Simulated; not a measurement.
Runs of the program on Ni. It takes space group Fm-3m (No. 225, cubic). Conventional cell: a = 3.475 Å, b = 3.475 Å, c = 3.475 Å, α = 90.00°, β = 90.00°, γ = 90.00°. Around Ni (site symmetry m-3m) lie 12 Ni at 2.46 Å.

| task | level | potentials or basis | U | cutoff (eV) | smearing | basis error allowed | gap on the mesh (eV) | pressure (GPa) | moment (μB) |
| --- | --- | --- | --- | --- | --- | --- | --- | --- | --- |
| density of states | PBEsol+U | all-electron LAPW, scalar-relativistic | Ni d U = 2 eV | 320 | fermi-dirac 0.05 eV | 0.001 eV/atom | none | -2.4 | 0.63 |
| density of states | PBEsol+U | all-electron LAPW, scalar-relativistic | Ni d U = 8 eV | 320 | fermi-dirac 0.05 eV | 0.001 eV/atom | none | 33.4 | 0.95 |
| band structure | PBEsol | all-electron PAW datasets made for the crystal | - | 340 | fermi-dirac 0.05 eV | - | - | -2.4 | 0.63 |
| band structure | PBEsol | all-electron LAPW, non-relativistic | - | 320 | fermi-dirac 0.05 eV | 0.001 eV/atom | - | 2.3 | 0.62 |
| band structure | PBEsol | all-electron LAPW, scalar-relativistic | - | 320 | fermi-dirac 0.05 eV | 0.001 eV/atom | - | -2.4 | 0.63 |
| band structure | PBEsol | all-electron LAPW, inner shells corrected to Dirac's equation | - | 320 | fermi-dirac 0.05 eV | 0.001 eV/atom | - | -2.4 | 0.63 |
| single point | RPBE | all-electron LAPW, scalar-relativistic | - | 320 | gaussian 0.05 eV | 0.001 eV/atom | none | (a) | 0.64 |
| density of states | PBEsol | all-electron LAPW, scalar-relativistic | - | 320 | fermi-dirac 0.05 eV | 0.001 eV/atom | none | -2.4 | 0.63 |

Alike in all rows: spin collinear, ferromagnetic start; cell as given; k mesh 13 × 13 × 13.

Question: Estimate the missing entries.

Answer: (a) 13.8.

Caveats: the magnetic state may not be the lowest (some runs); U is the effective U less J, on atomic orbitals that reach past the spheres (some runs); the U is typed as a test and isn't derived for this compound (some runs); the pressure on the cell as given is tens of GPa (some runs); the program warned that the printed levels may be off, so bands, gaps and densities of states are rough (some runs).

A gap of «none» marks a metal or a gap under the smearing width.

Runs at the PBE level aren't shown here.

Run times: 8 timed runs behind this took 4.8 s to 2.6 min of wall time each (median 8.3 s), on 2 threads of various AMD EPYC and Intel Xeon processors. Of these: RPBE single point, 4.8 s; PBEsol band structure (4 runs), 7.4 to 8.4 s each. Launch command: `dft run input.yaml --threads 2 --pin off --max-ram 6144MiB --backend cpu --events-out ev --progress --plain --runs-dir out`. The times give a sense of scale, and aren't a controlled comparison. The hosts were shared with other jobs. The program was a development build.
